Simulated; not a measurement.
# CuCl: restoring forces

Aim: deform CuCl (atom 1 (Cu) moved by (0.120, 0.000, 0.000) Å) and compute stress, forces and field gradients with LAPW, PAW and all-electron datasets made for the crystal.

Method: DFT PBE, scalar-relativistic.

## 1. The starting structure

The structure is cubic, space group F-43m (No. 216). The conventional cell has a = 5.420 Å, b = 5.420 Å, c = 5.420 Å, α = 90.00°, β = 90.00°, γ = 90.00°. Cu (site symmetry -43m) is surrounded by 4 Cl at 2.35 Å. Around Cl (site symmetry -43m) lie 4 Cu at 2.35 Å.

As a file:

```cif
data_structure
_symmetry_space_group_name_H-M 'P 1'
_symmetry_Int_Tables_number 1
_cell_length_a 3.8327
_cell_length_b 3.8327
_cell_length_c 3.8327
_cell_angle_alpha 60.000
_cell_angle_beta 60.000
_cell_angle_gamma 60.000
_cell_volume 39.81
loop_
_atom_site_label
_atom_site_type_symbol
_atom_site_fract_x
_atom_site_fract_y
_atom_site_fract_z
_atom_site_occupancy
Cu1 Cu 0.00000 0.00000 0.00000 1
Cl1 Cl 0.75000 0.75000 0.75000 1
```

Atoms are numbered in the order of the input: Cu1, Cl2.

## 2. The deformed structure

Space group F-43m before, Imm2 after.

## 3. Full-potential LAPW

input.yaml

```yaml
crystal:
  lattice:
    - [0.0, 2.7101, 2.7101]
    - [2.7101, 0.0, 2.7101]
    - [2.7101, 2.7101, 0.0]
  atoms:
    - { symbol: Cu, position: [-0.0221394044, 0.0221394044, 0.0221394044] }
    - { symbol: Cl, position: [0.75, 0.75, 0.75] }
kpoints:
  mp_grid: { grid: [13, 13, 13] }
scf:
  occupations: { method: fermi_dirac, width: 0.05 }
hamiltonian:
  xc: pbe
  pseudopotentials: { kind: all_electron, lapw: { basis_error: 0.00025 } }
output:
  forces: true
  stress: true
  eigenvalues: true
```

The run is started by

```
dft run input.yaml --threads 1 --pin off --max-ram 2048MiB --backend cpu --events-out ev --progress --plain --runs-dir out
```

## 4. PAW with frozen cores

Changes to input.yaml since step 3:

```diff
@@ -14,3 +14,3 @@
   xc: pbe
-  pseudopotentials: { kind: all_electron, lapw: { basis_error: 0.00025 } }
+  pseudopotentials: { kind: paw }
 output:
@@ -19 +19,6 @@
   eigenvalues: true
+  efg: { contact_densities: true }
+  write_density: true
+  write_potential: true
+  elf: true
+  volumetric_format: npy
```

## 5. Datasets made for this crystal

Changes to input.yaml since step 4:

```diff
@@ -14,3 +14,3 @@
   xc: pbe
-  pseudopotentials: { kind: paw }
+  pseudopotentials: { kind: all_electron, datasets: crystal }
 output:
@@ -20,5 +20 @@
   efg: { contact_densities: true }
-  write_density: true
-  write_potential: true
-  elf: true
-  volumetric_format: npy
```

(Steps that only read results are left out.)

What does the calculation give? Wanted: pressure; largest shear or deviatoric stress; force on Cu1 along the move.

**Answer**, as computed:

| quantity | value |
| --- | --- |
| pressure | LAPW 0.50, PAW 0.47, crystal datasets 0.50 GPa |
| largest shear or deviatoric stress (LAPW) | 1.36 GPa |
| force on Cu1 along the move | -0.178 eV/Å |

Cu1 feels a force against its move, a stiffness of 1.49 eV/Å² with all periodic images moving together. No run of the undeformed cell stands beside it, so the pressure holds what the given cell had before the change. PAW: stress within 0.03 GPa of LAPW, forces within 1 meV/Å. Crystal datasets: stress within 0.01 GPa of LAPW, forces within 1 meV/Å.

Cost: 3 timed runs behind this (inputs of 2 atoms) took 37 s to 3 min of wall time each, on one thread (processor not recorded). The program was a development build.
